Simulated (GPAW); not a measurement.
# YbO in GPAW: convergence with plane-wave cutoff (eV)

Input of the first run (plane-wave cutoff (eV) 300); the others differ in this setting and in those tied to it:

The input run.py:

```python
from ase import Atoms
from ase.dft.bandgap import bandgap
from ase.io import write
from ase.units import GPa
from gpaw import GPAW, PW

atoms = Atoms(['Yb', 'O'],
              cell=[[0.0, 2.43, 2.43],
                    [2.43, 0.0, 2.43],
                    [2.43, 2.43, 0.0]],
              scaled_positions=[[0.0, 0.0, 0.0],
                                [0.5, 0.5, 0.5]],
              pbc=True)
atoms.set_initial_magnetic_moments([1.0, 0.0])

calc = GPAW(mode=PW(300),
            xc='LDA',
            kpts={'size': (7, 7, 7), 'gamma': True},
            occupations={'name': 'fermi-dirac', 'width': 0.05},
            nbands=29,
            convergence={'density': 1e-05, 'energy': 1e-05},
            maxiter=100,
            txt='gpaw.txt')
atoms.calc = calc
energy = atoms.get_potential_energy()
forces = atoms.get_forces()
stress = atoms.get_stress()
calc.write('gs.gpw')
write('result.traj', atoms)
print(f'Energy: {energy:.6f} eV')
print('Forces (eV/A):')
print(forces.round(4))
print('Stress (GPa):', (stress / GPa).round(3))
print('Moments:', calc.get_magnetic_moments().round(3))
print('Fermi level:', round(calc.get_fermi_level(), 4), 'eV')
print(f'Gap: {bandgap(calc)[0]:.4f} eV, direct: {bandgap(calc, direct=True)[0]:.4f} eV')
```

Potentials or basis: the program's PAW data sets (release 1.2.1) made for this functional, pw.

Run with:

```console
$ OMP_NUM_THREADS=1 python run.py
```

Hardware: 1 thread of Arm Neoverse V2, with other jobs on the host.

```csv
plane-wave cutoff (eV),"energy less the tightest run, at zero smearing (meV/atom)",pressure (GPa),SCF cycles,CPU time (s),peak memory (GiB)
300,3819.66,-116.22,15,16,0.14
350,2009.07,-80.16,15,19,0.15
400,1033.67,-55.28,15,20,0.15
500,246.16,-26.02,15,31,0.16
600,62.39,-16.36,15,31,0.18
700,16.38,-13.95,15,47,0.19
800,4.85,-12.93,15,57,0.21
1000,2.20,-12.86,15,81,0.24
1200,0.00,-12.73,15,93,0.27
```

Not settled before the last step: the energy (to 1 meV/atom), the pressure (to 0.1 GPa). The tightest run that finished is the yardstick and may itself not be fully converged.

Caveat, for the tightest run too: one-centre terms of the f shell are cut off; spin-orbit coupling is left out, which moves the levels of the heavy elements; without U or exact exchange the f levels are misplaced, which can shift volumes. The state reached can hang on the start; a lower one may exist.
